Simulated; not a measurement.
# LuAl₂Ge₂: a workflow

**What was measured.** A cell as deposited of trigonal LuAl2Ge2 (space group P-3m1), temperature not stated, from the Crystallography Open Database (2002), has a, c = 4.160, 6.615 Å and 19.83 Å³/atom.

Computed with an electronic-structure code (plane waves, PAW, 500 eV cutoff): r²SCAN, scalar-relativistic, no spin polarisation, 8×8×6 k-mesh, Gaussian smearing of 0.05 eV. The datasets are the program's generated set soft_2.

The chain of runs began from a cell as deposited in COD, expanded in volume.

The start, 1 % over the database's volume:

```xyz
5
Lattice="4.1738 0.0000 0.0000 -2.0869 3.6146 0.0000 0.0000 0.0000 6.6370" Properties=species:S:1:pos:R:3 pbc="T T T"
Lu    0.0000    0.0000    0.0000
Al    0.0000    2.4098    4.2576
Al    2.0869    1.2049    2.3794
Ge    0.0000    2.4098    1.6683
Ge    2.0869    1.2049    4.9686
```

The first steps of the search for zero pressure:

```tsv
run	level	k-mesh	kind	V (Å³/atom)	P (GPa)	gap on the mesh (eV)
1	PBE, 420 eV	6×6×4	cell and atoms relaxed	20.44	0.0	metal
2	r²SCAN	8×8×6	shape and atoms relaxed, volume fixed	20.44	-1.8	metal
```

Task: At which volume does r²SCAN reach zero pressure?

Result: 19.98 Å³/atom, about 0.3 % under the start.

The steps that followed:

```tsv
run	level	k-mesh	kind	V (Å³/atom)	P (GPa)	E − E(final) (meV/atom)	gap on the mesh (eV)
3	r²SCAN	8×8×6	shape and atoms relaxed, volume fixed	20.20	-0.9	0.6	metal
4	r²SCAN	8×8×6	shape and atoms relaxed, volume fixed	19.98	0.0	0.0	metal
```

The final structure (symmetry read at 0.01 Å). It takes space group P-3m1 (No. 164, trigonal). Conventional cell: a = 4.224 Å, b = 4.224 Å, c = 6.465 Å, α = 90.00°, β = 90.00°, γ = 120.00°. Lu (site symmetry -3m) is surrounded by 6 Ge at 2.94 Å and 6 Al at 3.34 Å. Al (site symmetry 3m) is surrounded by 4 Ge at 2.52 to 2.55 Å. Ge (site symmetry 3m) has 4 Al at 2.52 to 2.55 Å as nearest neighbours. (Neighbours are counted to 15 % beyond the shortest distance.)

```json
{"atom": "Lu", "site": "1a", "symmetry": "-3m.", "x": "0.0000", "y": "0.0000", "z": "0.0000"}
{"atom": "Al", "site": "2d", "symmetry": "3m.", "x": "0.3333", "y": "0.6667", "z": "0.6476"}
{"atom": "Ge", "site": "2d", "symmetry": "3m.", "x": "0.3333", "y": "0.6667", "z": "0.2529"}
```

At the final geometry the gap, band path included, is zero (metallic). The equation of state gives B0 = 81 GPa and B0′ = 4.0. Against the elements' standard states, run alike and uncorrected, the formation energy is -0.41 eV/atom. The runs in the table took roughly 3 core-minutes.

**What lies behind the numbers.**

With 59 valence electrons in the calculation's cell and no magnetic order, the bands, two electrons each, can't all be full or empty: band theory demands a metal. (Only strong correlation, outside this picture, could make a Mott insulator of it.)

**Comparison.** The computed cell (4.224, 6.465 Å, 19.98 Å³/atom) differs from the database's by +0.7 % in volume, about +0.2 % in length. The axes miss by +1.5 %, −2.3 %, so errors cancel in the volume. The static lattice lacks zero-point motion and thermal expansion, roughly 0.8 to 1.9 % in volume at 300 K (room temperature assumed) by Grüneisen's rule, γ·3k_BT/(B0·V0) with γ of 1 to 2.5, so this level's own overestimate is larger than the figure, nearer 1.5 to 2.7 %.

For elements this heavy, spin–orbit coupling would shift levels and gaps; it isn't included here. Spin polarisation wasn't tried.
